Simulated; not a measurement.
LiO:

```
CELL_PARAMETERS angstrom
2.67161 0.00000 0.00000
0.00000 2.67161 0.00000
0.00000 0.00000 2.13188
ATOMIC_POSITIONS crystal
O 0.50000 0.50000 0.50000
Li 0.00000 0.00000 0.00000
```

The cell comes from a database or a generator and needn't be the stable form of this composition.

Base run:

- Program: an electronic-structure code
- Functional: PBE
- Potentials or basis: all-electron LAPW, scalar-relativistic
- Cutoff: 301 eV (chosen from the basis error)
- Basis error allowed: 0.001 eV/atom
- k mesh: 10 × 10 × 12
- Occupations: gaussian, width 0.1 eV
- Spin: no spin polarisation

Its results: band gap on the k mesh none (metal or under the smearing width); pressure -1.6 GPa.

Q: The run is repeated on the same cell with these changes: functional from PBE to RPBE. What comes out?

A: Band gap on the k mesh none (metal or under the smearing width); pressure 2.8 GPa.

RPBE binds less tightly than PBE, so the same cell stands under more pressure.

Caveats: an odd number of electrons without spin polarisation forces a metal; a magnetic or distorted state may lie lower.

Wall times with 2 atoms in the input: RPBE single point, 8.9 s; PBE single point, 11 s. They ran on one thread of Intel Xeon at 2.7 GHz. Each time covers all that its run computed. The hosts were shared, and the program was a development build.
